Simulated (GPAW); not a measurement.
Write an ASE script for GPAW 26.7.0 that does the following.

| Property | Result |
| --- | --- |
| Task | equation of state |
| Functional | PBE |
| Potentials or basis | GPAW PAW data sets (gpaw-data 1.2.1) |
| Cutoff | 600 eV |
| Basis | pw |
| k mesh | 7 × 7 × 6 |
| Occupations | fermi-dirac, width 0.05 eV |
| Spin | no spin polarisation |
| Maxiter | 150 |
| Eos scales | [0.94, 0.96, 0.98, 1.0, 1.02, 1.04, 1.06] |

The structure of Se lies in POSCAR:

```
Se
1.0
    4.3551700000      0.0000000000      0.0000000000
   -2.1775850000      3.7716878578      0.0000000000
    0.0000000000      0.0000000000      4.9494500000
Se
3
Direct
    0.7830000000      0.7830000000      0.5000000000
    0.0000000000      0.2170000000      0.8333333333
    0.2170000000      0.0000000000      0.1666666667
```

The input as run:

run.py

```python
from ase.eos import EquationOfState
from ase.io import Trajectory, read
from ase.units import GPa
from gpaw import GPAW, PW

atoms = read('POSCAR')

traj = Trajectory('eos.traj', 'w')
volumes, energies = [], []
for x in [0.94, 0.96, 0.98, 1.0, 1.02, 1.04, 1.06]:
    a = atoms.copy()
    a.set_cell(atoms.cell * x**(1 / 3), scale_atoms=True)
    calc = GPAW(mode=PW(600),
                xc='PBE',
                kpts={'size': (7, 7, 6), 'gamma': True},
                occupations={'name': 'fermi-dirac', 'width': 0.05},
                nbands=19,
                convergence={'density': 1e-05, 'energy': 1e-05},
                maxiter=150,
                txt=f'eos-{x:.2f}.txt')
    a.calc = calc
    energies.append(a.get_potential_energy(force_consistent=True))
    volumes.append(a.get_volume())
    p = -a.get_stress()[:3].mean() / GPa
    calc.write(f'eos-{x:.2f}.gpw')
    traj.write(a)
    print(f'{x:.2f} {volumes[-1]:10.4f} A^3 {energies[-1]:14.6f} eV {p:9.3f} GPa', flush=True)

v0, e0, B = EquationOfState(volumes, energies, eos='birchmurnaghan').fit()
print(f'V0 = {v0:.4f} A^3, E0 = {e0:.6f} eV, B0 = {B / GPa:.2f} GPa')
```

Potentials or basis: GPAW PAW data sets (gpaw-data 1.2.1), pw.

Command:

```sh
$ OMP_NUM_THREADS=1 python run.py
```

Results of the run:

The equilibrium volume is 29.83 Å³/atom (rough: see the caveat). The bulk modulus at fixed shape and positions is 47 GPa (rough).

Caveat: the minimum lies near or beyond the end of the volumes run; the cell was scaled at fixed shape and fractional positions, which overstates the stiffness of a crystal with free parameters, most of all of layers and chains.

It took 3.8 min on 1 thread of Intel(R) Xeon(R) 6975P-C (Granite Rapids), on a shared host, peak memory 0.42 GiB.
